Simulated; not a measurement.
MgBr2 (started from an entry of an open crystallographic database) (r2SCAN+rVV10 geometry), in the program:

```cif
data_structure
_symmetry_space_group_name_H-M 'P-3m1'
_symmetry_Int_Tables_number 164
_cell_length_a 3.8272
_cell_length_b 3.8272
_cell_length_c 6.2705
_cell_angle_alpha 90.000
_cell_angle_beta 90.000
_cell_angle_gamma 120.000
_cell_volume 79.54
loop_
_atom_site_label
_atom_site_type_symbol
_atom_site_symmetry_multiplicity
_atom_site_Wyckoff_symbol
_atom_site_fract_x
_atom_site_fract_y
_atom_site_fract_z
_atom_site_occupancy
Mg1 Mg 1 a 0.00000 0.00000 0.00000 1
Br1 Br 2 d 0.33333 0.66667 0.23920 1
```

G0W0@r2SCAN with 299 empty bands, a screening cutoff of 140 eV and a 6×6×2 mesh (PAW, contour deformation) gives 6.955 eV over the mesh points, from an r2SCAN gap of 5.204 eV; it sums over 311 bands with 313 plane waves in the screening and a wave cutoff of 500 eV. G0W0 values are finite-basis, finite-mesh values. Calculated for a static, non-magnetic cell.

(1) Estimate the gap with empty bands 129, screening cutoff 80 eV.

(2) Estimate the gap with starting point LDA.

(3) Estimate the gap with frequency model Godby-Needs pole.

Results:

(1) 6.774 eV (-0.181 eV), from a Kohn-Sham gap of 5.204 eV.

(2) 6.379 eV (-0.576 eV), from a Kohn-Sham gap of 4.014 eV.

(3) 6.915 eV (-0.040 eV), from a Kohn-Sham gap of 5.204 eV.

Spin-orbit coupling is left out.

Run times: 4 timed runs behind this (inputs of 3 atoms) took 36 s to 4 min of wall time each, on 2 threads of Arm Neoverse V1. Launch command: `dft run input.yaml --threads 2 --pin off --max-ram 3686MiB --backend cpu --events-out ev --progress --plain --runs-dir out`. The hosts were shared, so the times are rough. The program was a development build.
